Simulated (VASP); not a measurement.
Wanted: the native input for a VASP 6.6.1 run.

```
Task                   : relaxation of cell and atoms
Functional             : PBE
Potentials or basis    : VASP PAW PBE potentials, release 64 (Zn_sv_GW, Ti_sv_GW)
Cutoff                 : 600 eV
k mesh                 : 5 × 5 × 5
Occupations            : fermi-dirac, width 0.05 eV
Spin                   : no spin polarisation
Further INCAR settings : ALGO = Fast; EDIFF = 1e-06; IBRION = 2; EDIFFG = -0.01; NSW = 60; ISIF = 3
```

The structure of TiZn3 lies in POSCAR:

```
TiZn3
1.0
    3.8808332200      0.0000000000      0.0000000000
    0.0000000000      3.8808332200      0.0000000000
    0.0000000000      0.0000000000      3.8808332200
Zn Ti
3 1
Direct
    0.5000000000      0.0000000000      0.5000000000
    0.5000000000      0.5000000000      0.0000000000
    0.0000000000      0.5000000000      0.5000000000
    0.0000000000      0.0000000000      0.0000000000
```

The cell comes from a database or a generator and needn't be the stable form of this composition.

These files were run (other wordings do the same):

INCAR

```
SYSTEM = TiZn3
PREC     = Accurate       ! precision mode
ENCUT    = 600            ! plane-wave cutoff, eV
EDIFF    = 1E-6           ! SCF threshold, eV
ISMEAR   = -1             ! smearing method
SIGMA    = 0.05           ! smearing width, eV
LREAL    = .False.        ! projectors in reciprocal space
LASPH    = .True.         ! aspherical terms in the spheres
NELM     = 80             ! most SCF steps
ALGO     = Fast           ! electronic algorithm
ISIF     = 3              ! what is computed and relaxed
LWAVE    = .False.        ! write WAVECAR
LCHARG   = .False.        ! write CHGCAR
GGA      = PE             ! functional
IBRION   = 2              ! ionic algorithm
NSW      = 60             ! ionic steps
EDIFFG   = -0.01          ! ionic threshold
```

KPOINTS

```
Automatic mesh
0
Gamma
  5 5 5
  0 0 0
```

Potentials or basis: VASP PAW PBE potentials, release 64 (Zn_sv_GW, Ti_sv_GW).

Command:

```bash
$ cat potpaw_PBE.64/Zn_sv_GW/POTCAR potpaw_PBE.64/Ti_sv_GW/POTCAR > POTCAR
$ mpirun -np 1 vasp_std > vasp.out
```

Results of the run:

```
Relaxed volume                         : 14.71 Å³/atom
Relaxed cell                           : a = 3.890 Å, b = 3.890 Å, c = 3.890 Å, α = 90.00°, β = 90.00°, γ = 90.00°
Space group after relaxing (to 0.05 Å) : Pm-3m (No. 221)
Energy gained by relaxing              : 1.6 meV/atom
Ionic steps                            : 16
Pressure after relaxing                : 0.1 GPa
Band gap on the k mesh                 : none (metal or under the smearing width)
```

Wall time 19 min on 1 thread of Intel(R) Xeon(R) Platinum 8175M CPU @ 2.50GHz (Skylake/Cascade Lake) (shared host), peak memory 0.22 GiB.
